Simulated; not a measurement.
# CrPdO2 (R-3m): further runs

Aim: see how the results for CrPdO2 move with the level of theory and the settings. Levels: RPBE, revPBE, BLYP, PBE, LDA. Tasks: relaxation of cell and atoms, single point.

All numbers are computed with an electronic-structure code; they aren't measurements. Logs are shortened: lines on timing, memory, paths and dates and some standing lists are left out, and cuts for length are marked.

### 1 The crystal as given

Symmetry: R-3m, No. 166, trigonal system. Conventional cell: a = 2.944 Å, b = 2.944 Å, c = 18.058 Å, α = 90.00°, β = 90.00°, γ = 120.00°. Pd (site symmetry -3m) has 2 O at 2.01 Å as nearest neighbours. Cr (site symmetry -3m) has 6 O at 1.97 Å as nearest neighbours. O (site symmetry 3m) is surrounded by 3 Cr at 1.97 Å and 1 Pd at 2.01 Å.

The cell is a database's computed one.

### 2 Relaxation of cell and atoms, RPBE, collinear spin, ferromagnetic start

File input.yaml:

```yaml
crystal:
  lattice:
    - [1.4720562901, 0.8498920953, 6.0193976397]
    - [-1.4720562901, 0.8498920953, 6.0193976397]
    - [0.0, -1.6997841907, 6.0193976397]
  atoms:
    - { symbol: Pd, position: [0.0, 0.0, 0.0] }
    - { symbol: Cr, position: [0.5, 0.5, 0.5], spin: 3.0 }
    - { symbol: O, position: [0.11132591, 0.11132591, 0.11132591] }
    - { symbol: O, position: [0.88867409, 0.88867409, 0.88867409] }
hamiltonian:
  xc: rpbe
  pseudopotentials: { kind: paw }
magnetization:
  spin_polarized: true
kpoints:
  mp_grid: { grid: [10, 10, 10] }
scf:
  occupations: { method: fermi_dirac, width: 0.05 }
output:
  forces: true
  stress: true
relax:
  f_tol: 0.01
  max_steps: 40
  cell: { stress_tol: 0.05 }
```

Potentials or basis: built-in PAW.

Run with:

```bash
> dft run input.yaml --threads 2 --pin off --max-ram 5632MiB --backend cpu --events-out ev --progress --plain --runs-dir out
```

The program printed:

```text
Warning: RAYON_NUM_THREADS=2 ignored (pool sized by the plan → 2); use --threads N
basis.fft_grid_basis auto: the FFT boxes are laid along the combinations [[1, 0, -1], [0, 1, -1], [0, 0, 1]] of the cell's own vectors, 2.944, 2.944 and 6.255 Å long. The dense box has 20×20×45 points. Along the cell's own vectors, as sized, it would have 45×45×45, 5.06 times as many. Of the 12 symmetry operations that the crystal satisfies within crystal.symmetry.tolerance (time reversal apart; of a slab, those that keep its plane) the dense box along the cell's own vectors carries 12, and the one as laid loses 8 of those. basis.fft_grid_basis: typed keeps the cell's own vectors: state it where this run's energies or levels are differenced outside the engine with another run's, or held beside a run that keeps those vectors.
Engine: dft, x86_64-unknown-linux-gnu
Pseudopotentials: kind: paw
Pseudopotential: Pd, paw, valence charge 18, recommended cutoff 420 eV (normal), Pd.paw
Pseudopotential: Cr, paw, valence charge 14, recommended cutoff 420 eV (normal), Cr.paw
Pseudopotential: O, paw, valence charge 6, recommended cutoff 420 eV (normal), O.paw
Functional definition: RPBE
  parameter kappa = 0.804
  parameter beta = 0.06672455060314922
  exchange = rpbe_x(kappa = kappa, mu = beta*pi^2/3)
  correlation = pbe_c(beta = beta)
Crystal: 4 atoms, lattice volume = 45.185 Å³
Basis set: ecut = 420 eV, 885 PW (Γ), FFT grids on a1−a3, a2−a3, a3, exchange–correlation on 40×40×90 points (8 copies of the dense FFT grid, shifted against one another)
Bands: 29, of which v1, the nominal top of the filled ones, is band 22 counted from 1 (21 counted from 0)
Symmetry: 12 space group operations
Space group: R-3m (ITA 166), of the structure as read, at distance tolerance 3.6e-5 Å
Magnetic group: BNS 166.97 (UNI 1327), of the structure as read, at distance tolerance 3.6e-5 Å
k-points: 116 of 1000
Non-local potential: Pd, projectors of the file, l = 0: 2, l = 1: 2, l = 2: 2, l = 3: 1
Non-local potential: Cr, projectors of the file, l = 0: 3, l = 1: 2, l = 2: 3, l = 3: 1
Non-local potential: O, projectors of the file, l = 0: 2, l = 1: 2, l = 2: 1
PAW form: soft (Blöchl's): semilocal exchange-correlation on the pseudo side does not see the compensation charge
PAW frozen core: Pd, regenerated for the run's functional, and the local potential with it (the file was generated under x = pbe(κ = 0.804, μ = 0.2195149727645171), c = pbe(β = 0.06672455060314922))
PAW frozen core: Cr, regenerated for the run's functional, and the local potential with it (the file was generated under x = pbe(κ = 0.804, μ = 0.2195149727645171), c = pbe(β = 0.06672455060314922))
PAW frozen core: O, regenerated for the run's functional, and the local potential with it (the file was generated under x = pbe(κ = 0.804, μ = 0.2195149727645171), c = pbe(β = 0.06672455060314922))
PAW one-centre angular grid: Pd, 590 points (default); XC on 64 Gauss nodes
PAW one-centre angular grid: Cr, 590 points (default); XC on 64 Gauss nodes
PAW one-centre angular grid: O, 110 points (default); XC on 64 Gauss nodes
Initial density: superposition of atomic densities (chi_scale 0.1, normalization cell, long waves kept (reshape's long-wave potential 0.23 eV rms))
Starting moments: Σ|m| = 3 μB on 1 of 4 sites
Initial wavefunctions: pseudopotential atomic-orbital guess
Functional: x = rpbe, c = pbe(β = 0.06672455060314922)
SCF iter   1: F=—  HF=-11502.562582 eV  |F-HF|=—  |Δ(HF+E_count)|=         —  Δρ=6.95e-2 (↑6.95e-2 ↓5.46e-2)  dr2=6.34e0  dr2_m=2.98e-1  M=2.752 μB ∫|m|=2.996 μB  β_m=0.30  ethr=3.10e-3  ⟨swp⟩=5.6  Hψ=24253  notcnv=0
Mixer restart at iter 1: flushing history
preconditioner: auto → Kerker (q_TF=auto, 2.716 Å⁻¹)  [metal: Δε(μ)=0.032 eV  Ē_g=10.461 eV  σ=0.050 eV  W_gap=0.16  n_scr=16 (ndim 8)  ℏωp=29.2 eV  f_vac=0.000  D(μ)=1.18/eV (n_scr^D=4)]
spin=Collinear: Kerker preconditioning applied to the charge; magnetization (m = ρ↑ − ρ↓) channel mixes plain (no charge-response kernel on spin).
SCF iter   2: F=—  HF=-11501.841324 eV  |F-HF|=—  |Δ(HF+E_count)|=   7.21e-1  Δρ=4.03e-2 (↑4.03e-2 ↓3.47e-2)  dr2=1.35e0  dr2_m=1.73e-1  M=2.823 μB ∫|m|=3.022 μB  β_m=0.46  ethr=3.10e-3  ⟨swp⟩=2.1  Hψ=11203  notcnv=0  defer=187
SCF iter   3: F=—  HF=-11501.635158 eV  |F-HF|=—  |Δ(HF+E_count)|=   2.06e-1  Δρ=1.42e-2 (↑1.42e-2 ↓1.37e-2)  dr2=1.61e-1  dr2_m=2.59e-2  M=2.819 μB ∫|m|=3.009 μB  β_m=0.59  ethr=3.08e-3  ⟨swp⟩=2.0  Hψ=9471  notcnv=0  defer=270
SCF iter   4: F=—  HF=-11501.637179 eV  |F-HF|=—  |Δ(HF+E_count)|=         —  Δρ=4.39e-3 (↑4.39e-3 ↓2.72e-3)  dr2=1.45e-2  dr2_m=6.51e-4  M=2.804 μB ∫|m|=2.976 μB  β_m=0.59  ethr=3.66e-4  ⟨swp⟩=2.6  Hψ=12253  notcnv=0  defer=313
Mixer restart at iter 4: flushing history
SCF iter   5: F=—  HF=-11501.639342 eV  |F-HF|=—  |Δ(HF+E_count)|=   2.16e-3  Δρ=1.53e-3 (↑1.53e-3 ↓1.50e-3)  dr2=2.47e-3  dr2_m=1.45e-4  M=2.813 μB ∫|m|=2.985 μB  β_m=0.66  ethr=3.30e-5  ⟨swp⟩=2.5  Hψ=11296  notcnv=0  defer=313
SCF iter   6: F=—  HF=-11501.639641 eV  |F-HF|=—  |Δ(HF+E_count)|=   2.99e-4  Δρ=9.96e-4 (↑9.96e-4 ↓7.89e-4)  dr2=9.84e-4  dr2_m=3.91e-5  M=2.812 μB ∫|m|=2.979 μB  β_m=0.83  ethr=5.62e-6  ⟨swp⟩=2.9  Hψ=11197  notcnv=0  defer=318
SCF iter   7: F=—  HF=-11501.640055 eV  |F-HF|=—  |Δ(HF+E_count)|=   4.15e-4  Δρ=4.61e-4 (↑4.61e-4 ↓2.61e-4)  dr2=2.73e-4  dr2_m=1.12e-5  M=2.816 μB ∫|m|=2.982 μB  β_m=0.92  ethr=2.24e-6  ⟨swp⟩=2.0  Hψ=11150  notcnv=0  defer=320
SCF iter   8: F=—  HF=-11501.640075 eV  |F-HF|=—  |Δ(HF+E_count)|=   1.98e-5  Δρ=1.22e-4 (↑1.22e-4 ↓1.09e-4)  dr2=2.83e-5  dr2_m=1.80e-7  M=2.816 μB ∫|m|=2.980 μB  β_m=0.91  ethr=6.21e-7  ⟨swp⟩=2.1  Hψ=9057  notcnv=0  defer=320
[... 73 lines left out ...]
SCF iter   1: F=—  HF=-11501.706232 eV  |F-HF|=—  |Δ(HF+E_count)|=         —  Δρ=3.17e-4 (↑3.17e-4 ↓2.00e-4)  dr2=9.99e-5  dr2_m=6.07e-6  M=2.819 μB ∫|m|=3.028 μB  β_m=0.65  ethr=2.01e-7  ⟨swp⟩=2.2  Hψ=29514  notcnv=0
preconditioner: auto → none  [metal: Δε(μ)=0.037 eV  Ē_g=10.210 eV  σ=0.050 eV  W_gap=0.18  n_scr=4 (ndim 8)  ℏωp=28.5 eV  f_vac=0.010  D(μ)=1.05/eV (n_scr^D=2)]
SCF iter   2: F=—  HF=-11501.706281 eV  |F-HF|=—  |Δ(HF+E_count)|=   4.91e-5  Δρ=4.48e-4 (↑4.48e-4 ↓4.05e-4)  dr2=4.04e-4  dr2_m=4.33e-6  M=2.820 μB ∫|m|=3.030 μB  β_m=0.25  ethr=2.01e-7  ⟨swp⟩=2.0  Hψ=11133  notcnv=0  recentre
SCF iter   3: F=—  HF=-11501.706209 eV  |F-HF|=—  |Δ(HF+E_count)|=   7.13e-5  Δρ=1.00e-4 (↑1.00e-4 ↓8.18e-5)  dr2=8.60e-6  dr2_m=1.41e-6  M=2.819 μB ∫|m|=3.028 μB  β_m=0.27  ethr=2.01e-7  ⟨swp⟩=2.0  Hψ=9947  notcnv=0
SCF iter   4: F=—  HF=-11501.706217 eV  |F-HF|=—  |Δ(HF+E_count)|=   7.32e-6  Δρ=6.47e-5 (↑4.72e-5 ↓6.47e-5)  dr2=1.75e-6  dr2_m=6.78e-7  M=2.819 μB ∫|m|=3.028 μB  β_m=0.64  ethr=1.95e-8  ⟨swp⟩=2.5  Hψ=9143  notcnv=0
SCF iter   5: F=—  HF=-11501.706233 eV  |F-HF|=—  |Δ(HF+E_count)|=   1.63e-5  Δρ=2.26e-5 (↑1.20e-5 ↓2.26e-5)  dr2=3.34e-7  dr2_m=6.51e-8  M=2.819 μB ∫|m|=3.028 μB  β_m=0.72  ethr=3.98e-9  ⟨swp⟩=2.1  Hψ=11608  notcnv=0
SCF iter   6: F=—  HF=-11501.706235 eV  |F-HF|=—  |Δ(HF+E_count)|=   1.91e-6  Δρ=1.17e-5 (↑1.17e-5 ↓9.96e-6)  dr2=2.44e-7  dr2_m=3.69e-9  M=2.819 μB ∫|m|=3.028 μB  β_m=0.60  ethr=7.58e-10  ⟨swp⟩=2.0  Hψ=11407  notcnv=0
SCF iter   7: F=-11501.706235 eV  HF=-11501.706235 eV  |F-HF|=3.37e-7  |Δ(HF+E_count)|=   1.48e-7  Δρ=1.41e-5 (↑1.41e-5 ↓7.84e-6)  dr2=3.58e-7  dr2_m=7.38e-9  M=2.819 μB ∫|m|=3.028 μB  ethr=5.54e-10  ⟨swp⟩=1.9  Hψ=21438  notcnv=0
SCF 6 converged in 7 iterations: F = -11501.706235 eV  dr2 = 3.58e-7
relax step   6: F+E_penalty+E_count = -11501.70623469 eV  Δ(F+E_penalty+E_count) = +2.196e-4 eV  max|allowed force component| = 1.542e-3 eV/Å  Δτ_max = 0.0007 Å  P = +0.020 GPa  Ω = 47.616 Å³  energy of the carried Pulay correction = -3.588e-4 eV  (7 SCF iters, dr2 threshold 4.00e-7 eV, accepted)
iter 1 solved again at ethr=5.49e-8 eV; its pass at ethr=3.10e-3 eV (dr2=2.42e-5 eV) is discarded
SCF iter   1: F=—  HF=-11501.706599 eV  |F-HF|=—  |Δ(HF+E_count)|=         —  Δρ=9.65e-6 (↑9.23e-6 ↓9.65e-6)  dr2=2.36e-8  dr2_m=1.26e-9  M=2.819 μB ∫|m|=3.028 μB  β_m=0.65  ethr=5.49e-8  ⟨swp⟩=3.1  Hψ=42373  notcnv=0
preconditioner: auto → none  [metal: Δε(μ)=0.037 eV  Ē_g=10.212 eV  σ=0.050 eV  W_gap=0.19  n_scr=4 (ndim 8)  ℏωp=28.5 eV  f_vac=0.010  D(μ)=1.05/eV (n_scr^D=2)]
SCF iter   2: F=—  HF=-11501.706600 eV  |F-HF|=—  |Δ(HF+E_count)|=   1.17e-6  Δρ=3.72e-6 (↑3.72e-6 ↓3.42e-6)  dr2=1.08e-8  dr2_m=4.05e-10  M=2.819 μB ∫|m|=3.028 μB  β_m=0.53  ethr=5.37e-11  ⟨swp⟩=2.0  Hψ=10284  notcnv=0
SCF iter   3: F=—  HF=-11501.706600 eV  |F-HF|=—  |Δ(HF+E_count)|=   1.51e-8  Δρ=2.73e-6 (↑2.62e-6 ↓2.73e-6)  dr2=9.34e-9  dr2_m=5.54e-10  M=2.819 μB ∫|m|=3.028 μB  β_m=0.48  ethr=2.46e-11  ⟨swp⟩=2.0  Hψ=9511  notcnv=0
SCF iter   4: F=—  HF=-11501.706600 eV  |F-HF|=—  |Δ(HF+E_count)|=   5.29e-9  Δρ=2.32e-6 (↑2.32e-6 ↓1.40e-6)  dr2=9.97e-9  dr2_m=1.26e-10  M=2.819 μB ∫|m|=3.028 μB  β_m=0.38  ethr=2.12e-11  ⟨swp⟩=2.2  Hψ=9816  notcnv=0
SCF iter   5: F=—  HF=-11501.706600 eV  |F-HF|=—  |Δ(HF+E_count)|=   1.50e-9  Δρ=8.58e-7 (↑8.58e-7 ↓5.32e-7)  dr2=1.02e-9  dr2_m=4.33e-11  M=2.819 μB ∫|m|=3.028 μB  β_m=0.64  ethr=2.12e-11  ⟨swp⟩=1.4  Hψ=6837  notcnv=0
SCF iter   6: F=—  HF=-11501.706600 eV  |F-HF|=—  |Δ(HF+E_count)|=   1.68e-9  Δρ=4.16e-7 (↑4.16e-7 ↓3.20e-7)  dr2=3.38e-10  dr2_m=6.56e-12  M=2.819 μB ∫|m|=3.028 μB  β_m=0.50  ethr=2.32e-12  ⟨swp⟩=2.3  Hψ=8521  notcnv=0
SCF iter   7: F=—  HF=-11501.706600 eV  |F-HF|=—  |Δ(HF+E_count)|=  3.82e-10  Δρ=1.28e-7 (↑8.92e-8 ↓1.28e-7)  dr2=1.82e-11  dr2_m=1.40e-12  M=2.819 μB ∫|m|=3.028 μB  β_m=0.71  ethr=1.00e-12  ⟨swp⟩=2.0  Hψ=10143  notcnv=0
SCF iter   8: F=-11501.706600 eV  HF=-11501.706600 eV  |F-HF|=3.64e-12  |Δ(HF+E_count)|=  4.73e-11  Δρ=5.29e-8 (↑5.29e-8 ↓2.72e-8)  dr2=2.68e-12  dr2_m=1.76e-13  M=2.819 μB ∫|m|=3.028 μB  ethr=1.00e-12  ⟨swp⟩=2.8  Hψ=20973  notcnv=0
SCF 7 converged in 8 iterations: F = -11501.706600 eV  dr2 = 2.68e-12
relax step   7: F+E_penalty+E_count = -11501.70659986 eV  Δ(F+E_penalty+E_count) = -3.652e-4 eV  max|allowed force component| = 1.873e-3 eV/Å  Δτ_max = 0.0000 Å  P = +0.024 GPa  Ω = 47.616 Å³  stress off target by 3.91e-2 GPa  SCF on the basis re-selected at this cell (its energy is not comparable with the rows above)  (8 SCF iters)
basis re-selected at this cell: Δ(F+E_penalty+E_count) = -3.652e-4 eV, ΔP = +0.004 GPa vs the last step (what re-selecting the basis moved, of the pressure what is left beyond the Pulay correction that the steps carried, after the strain that the cell walked since its last selection, with what the two solves' SCF thresholds leave and, on support functions, any second-order correction that the steps lacked; it is no measure of the basis error at this ecutwfc). This SCF's stress stands 3.91e-2 GPa from its target on what of the cell is left free (relax.cell.stress_tol is 5.00e-2 GPa) and its largest allowed force component is 1.87e-3 eV/Å (relax.f_tol is 1.00e-2 eV/Å): within both
SCF converged after 8 iterations
Magnetization: 2.8190 μB (23.4095 up, 20.5905 down)
Absolute magnetization: 3.0306 μB (∫|ρ↑−ρ↓|, with the PAW one-centre terms)
Spin contamination: 0.1387 ħ² per cell (⟨S²⟩ above its minimum at these occupations)
Per-site moments (μB) at R_I (Å): [(-0.027284657121832895, 0.8446699046027033), (2.37298578841928, 0.8250594304560491), (-0.013920317986932797, 0.8250594304560491), (-0.013920317986932813, 0.8250594304560491)]
Free energy (F): -11501.706600 eV
Harris-Foulkes:  -11501.706600 eV  (|F-HF|=3.64e-12)
Internal energy: -11501.697423 eV  (E = F + TS)
E sigma→0 (E₀):  -11501.702012 eV
Entropy (-TS):   -0.009177 eV (-2.294 meV/atom)
Fermi energy:    12.814970 eV
--- Per-component energies (eV) ---
  E_band       = -460.826292
  E_kinetic    = 1201.779602
  E_local      = -4338.227375  (includes V_loc(G=0)·N_el)
  E_nonlocal   = 391.774767
  E_hartree    = 1747.924134
  E_xc         = -453.877731
  E_vxc        = -573.926370  (∫ρ·V_xc dr)
  E_paw        = -5277.251759  (= ΣΔE_a)
  E_vpaw       = -638.080477  (= ΣTr[D̂ρ^β])
  E_aug_tail   = 0.005302  (compensation charges beyond the density's cutoff)
  E_ewald      = -4773.622943
  E_core_change = -0.201421  (= ΣΔE_core)
  E_smearing   = -0.009177  (= −TS)
  E_closure    = -0.000000  (closes the sum)
  Σ components = -11501.706600   (vs F -11501.706600, Δ=0.00e0)
--- Forces (eV/Å), atoms counted from 1 ---
  atom   1  Pd     0.00000000    -0.00000000     0.00000000
  atom   2  Cr    -0.00000000    -0.00000000     0.00000000
  atom   3  O      0.00000000     0.00000000    -0.00187302
  atom   4  O      0.00000000    -0.00000000     0.00187302
  max |Σ_I F_I| component: 2.17e-19 eV/Å
--- Stress (GPa, compression-positive) ---
        0.039055       0.000000       0.000000
        0.000000       0.039055       0.000000
        0.000000       0.000000      -0.005371
  P = ⅓ Tr σ = 0.0242 GPa (0.242 kbar)
--- Relaxed structure (5 steps of the walk, 5 accepted, 2 SCFs on fresh bases) ---
  F+E_penalty+E_count = -11501.70659986 eV   max|allowed force component| = 1.873e-3 eV/Å   (the final SCF, on the basis selected at the relaxed cell)
  cell:  # Å, volume = 47.6162 Å³
    - [1.5032199554452759, 0.8678844459107046, 6.083013740036057]
    - [-1.5032199554452759, 0.8678844459107046, 6.083013740036057]
    - [1.1957578244368752e-33, -1.7357688918719367, 6.083013740028847]
  atoms:
    - { symbol: Pd, position: [-3.001967520632387e-21, -3.0019675206329043e-21, -3.0019675206023452e-21] }
    - { symbol: Cr, position: [0.49999999999999994, 0.49999999999999994, 0.5] }
    - { symbol: O, position: [0.1122077917695309, 0.1122077917695309, 0.11220779176953093] }
    - { symbol: O, position: [0.887792208230469, 0.887792208230469, 0.8877922082304691] }
```

Run time: 46 s. Hardware: 2 threads of Intel Xeon Platinum 8375C at 2.90GHz (Ice Lake), shared host; peak memory 0.61 GiB.

Results:

```
Free energy                            : -11501.7066 eV
Relaxed volume                         : 11.90 Å³/atom
Relaxed cell                           : a = 6.326 Å, b = 6.326 Å, c = 6.326 Å, α = 27.49°, β = 27.49°, γ = 27.49°
Space group after relaxing (to 0.05 Å) : R-3m (No. 166)
Energy gained by relaxing              : 16.4 meV/atom
Ionic steps                            : 7
Pressure after relaxing                : 0.0 GPa
Net moment                             : 2.82 μB per cell
Absolute moment                        : 3.03 μB per cell
Site moments                           : Pd -0.03; Cr +2.37; O -0.01 μB
```

The path:
| step | energy change (eV) | largest force (eV/Å) | volume (Å³) |
| --- | --- | --- | --- |
| 1 | 0.0000 | 0.0871 | 45.18 |
| 2 | -0.0518 | 0.0689 | 46.87 |
| 3 | -0.0554 | 0.0257 | 47.45 |
| 4 | -0.0553 | 0.0034 | 47.51 |
| 5 | -0.0656 | 0.0030 | 47.51 |
| 6 | -0.0654 | 0.0015 | 47.62 |
| 7 | -0.0658 | 0.0019 | 47.62 |

Final structure:
```xyz
4
Lattice="1.5032 0.8679 6.0830 -1.5032 0.8679 6.0830 0.0000 -1.7358 6.0830" Properties=species:S:1:pos:R:3 pbc="T T T"
Pd    0.0000    0.0000    0.0000
Cr    0.0000    0.0000    9.1245
O     0.0000    0.0000    2.0477
O     0.0000    0.0000   16.2014
```

Caveat: the plane-wave basis is chosen anew once the cell has moved, so the energies of steps on either side of that aren't comparable; the pressure holds a Pulay correction of +0.5 GPa for the finite cutoff; a cell with one magnetic atom can't hold antiferromagnetic order, which such compounds often take; the PAW data sets come from PBE, with cores solved anew for the run's functional, which leaves a small shift of forces and pressure.

(Part 1 of 3 ends here.)
